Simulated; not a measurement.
## AgAu under changes of volume

One of the cells (17.522 Å³/atom); the others are scaled copies at fixed shape and fractional positions:

```xyz
2
Lattice="2.9352 0.0000 0.0000 -1.4676 2.5419 0.0000 0.0000 0.0000 4.6969" Properties=species:S:1:pos:R:3 pbc="T T T"
Au    1.4676    0.8473    0.0000
Ag    0.0000    0.0000    2.3485
```

The cell comes from a database or a generator and needn't be the stable form of this composition.

| Property | Result |
| --- | --- |
| Program | unnamed code |
| Functional | LDA |
| Potentials or basis | all-electron LAPW, scalar-relativistic |
| Cutoff | 242 eV (chosen from the basis error) |
| Basis error allowed | 0.001 eV/atom |
| k mesh | 10 × 10 × 6 |
| Occupations | fermi-dirac, width 0.05 eV |
| Spin | no spin polarisation |

```tsv
volume (Å³/atom)	energy over the lowest point (meV/atom)	pressure (GPa)
16.470	0.00	-1.4
16.821	6.58	-4.5
17.171	19.28	-7.1
17.522	?	?
17.872	59.87	-11.3
18.223	86.48	-13.0
18.573	116.54	-14.5
```

Question: What does the run at 17.522 Å³/atom give?

Answer: Energy over the lowest point 37.27 meV/atom; pressure -9.3 GPa.

Worked out: A Birch-Murnaghan fit of order 3 (a polynomial in V^(-2/3)) to the other rows has its minimum at 16.31 Å³/atom, just outside them, with B0 = V·E''(V) = 158 GPa and B' = 5.4 at fixed shape and positions, which overstates the stiffness. It gives 37.29 meV/atom at 17.522 Å³/atom, against the run's 37.27, and -dE/dV = -9.3 GPa, against -9.3.

Energies are extrapolated to zero smearing.

Time and hardware: 7 timed runs behind this (LDA single point; inputs of 2 atoms) needed 33 to 42 s of wall time each (median 34 s), on one thread of Arm Neoverse V2. Launch command: `dft run input.yaml --threads 1 --pin off --max-ram 3072MiB --backend cpu --events-out ev --progress --plain --runs-dir out`. The hosts were shared, so the times are rough. The program was a development build.
